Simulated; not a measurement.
Computed with DFT PBEsol, scalar-relativistic, plane waves, PAW. Settings: cutoff 420 eV, Γ-centred meshes no coarser than 0.19 Å⁻¹ for metals and 0.3 Å⁻¹ for insulators (2π included), Gaussian smearing.

These are static lattice energies at zero pressure. Larger cells and other orderings weren't all tried, so the list isn't exhaustive. The k mesh leaves about 4 meV/atom of noise in metals. Magnetic atoms first started from parallel or listed moments, and other orders weren't tried. The functional can misorder magnetic and non-magnetic phases.

(1) Order these relaxed structures of CsTiCl3 by energy, lowest first, with the energy over the lowest of them.
A.

```
Cs Ti Cl
1.0
     7.37121    0.00000    0.00000
    -3.68560    6.38365    0.00000
     0.00000    0.00000    5.53603
Cs Ti Cl
2 2 6
Direct
  0.66667 0.33333 0.25000
  0.33333 0.66667 0.75000
  0.00000 0.00000 0.50000
  0.00000 0.00000 0.00000
  0.83879 0.67757 0.75000
  0.16121 0.83879 0.25000
  0.67757 0.83879 0.25000
  0.32243 0.16121 0.75000
  0.16121 0.32243 0.25000
  0.83879 0.16121 0.75000
```

B.

```
Cs Ti Cl
1.0
     5.00137    0.00000    0.00000
     0.00000    5.00137    0.00000
     0.00000    0.00000    5.00137
Cs Ti Cl
1 1 3
Cartesian
  0.0000 0.0000 0.0000
  2.5007 2.5007 2.5007
  2.5007 2.5007 0.0000
  0.0000 2.5007 2.5007
  2.5007 0.0000 2.5007
```

## Answers

(1) A (0 meV/atom), B (88 meV/atom).

Wall times, where recorded: PBEsol relaxation (2 atoms), 22 s; PBEsol cell relaxation (6 runs, 3 to 10 atoms), 32 s to 2.4 min each. They ran on one thread of Arm Neoverse V1 or Arm Neoverse V2 (where recorded). Each time covers all that its run computed. Some hosts were shared, so the times are rough. The program was a development build.
